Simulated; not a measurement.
# YIn5Rh: further runs on the relaxed cell

The task here is to estimate one member of a computed series from the others.

Method: DFT PBE, scalar-relativistic, plane waves, PAW.

## The system as given

It takes space group P4/mmm (No. 123, tetragonal). Conventional cell: a = 4.675 Å, b = 4.675 Å, c = 7.508 Å, α = 90.00°, β = 90.00°, γ = 90.00°. Around Y (site symmetry 4/mmm) lie 12 In at 3.25 to 3.31 Å. In (site symmetry 2mm) has 2 Rh at 2.77 Å and 1 In at 2.99 Å as nearest neighbours. Around In (site symmetry 4/mmm) lie 8 In at 3.25 Å and 4 Y at 3.31 Å. Around Rh (site symmetry 4/mmm) lie 8 In at 2.77 Å.

Structure file:

```
CELL_PARAMETERS angstrom
4.67501 0.00000 0.00000
0.00000 4.67501 0.00000
0.00000 0.00000 7.50807
ATOMIC_POSITIONS crystal
Y 0.00000 0.00000 0.00000
In 0.00000 0.50000 0.30098
In 0.00000 0.50000 0.69902
In 0.50000 0.00000 0.30098
In 0.50000 0.00000 0.69902
In 0.50000 0.50000 0.00000
Rh 0.00000 0.00000 0.50000
```

It goes back to an entry of the Materials Project.

This cell was relaxed beforehand with the same method: volume 23.44 Å³/atom, gap on the mesh none (metal).

The first run:

Contents of input.yaml:

```yaml
crystal:
  lattice:
    - [4.6750073824, 0.0, 0.0]
    - [0.0, 4.6750073824, 0.0]
    - [0.0, 0.0, 7.5080712899]
  atoms:
    - { symbol: "Y", position: [0.0, 0.0, 0.0] }
    - { symbol: In, position: [0.0, 0.5, 0.3009836285] }
    - { symbol: In, position: [0.0, 0.5, 0.6990163715] }
    - { symbol: In, position: [0.5, 0.0, 0.3009836285] }
    - { symbol: In, position: [0.5, 0.0, 0.6990163715] }
    - { symbol: In, position: [0.5, 0.5, 0.0] }
    - { symbol: Rh, position: [0.0, 0.0, 0.5] }
basis:
  ecutwfc: 420
kpoints:
  mp_grid: { grid: [8, 8, 6] }
hamiltonian:
  xc: pbesol
scf:
  occupations: { method: gaussian, width: 0.1 }
output:
  forces: true
  stress: true
  eigenvalues: true
  write_density: true
  write_potential: true
  elf: true
  volumetric_format: npy
relax:
  adjacent_minimum: "off"
  f_tol: 0.005
  max_steps: 50
  cell: { stress_tol: 0.05 }
```

The run is started by

```sh
> dft run input.yaml --threads 2 --pin off --max-ram 5120MiB --backend cpu --events-out ev --progress --plain --runs-dir out
```

Among the steps run: Relaxing with PBEsol; Relaxing with PBE+D3(BJ); The cell under LDA; The cell under r2SCAN.

One table of the session follows, with a row left open; its other results are not shown here.

It belongs to the step «One structure, several functionals». 

| functional | a (Å) | b (Å) | c (Å) | volume (Å³/atom) |
| --- | --- | --- | --- | --- |
| PBE | 4.675 | 4.675 | 7.508 | 23.44 |
| PBEsol | 4.592 | 4.592 | 7.385 | 22.24 |
| PBE+D3(BJ) | 4.610 | 4.610 | 7.419 | 22.52 |
| LDA | 4.542 | 4.542 | 7.302 | 21.52 |
| r2SCAN | ? | ? | ? | ? |

**Question.** Estimate the row for r2SCAN.

As computed: a (Å): 4.628; b (Å): 4.628; c (Å): 7.452; volume (Å³/atom): 22.80. In the column «a (Å)» it lies between PBE+D3(BJ) (4.610) and PBE (4.675).

Wall time of the runs with 7 atoms in the input, where recorded: PBE cell relaxation, 85 s; PBE+D3(BJ) cell relaxation, 93 s; PBEsol cell relaxation, 1.7 min; LDA cell relaxation, 2.2 min; r2SCAN cell relaxation, 3.3 min. They ran on 2 threads of Arm Neoverse V1. This isn't a like-for-like benchmark. The hosts were shared, so the times are rough. The program was a development build.
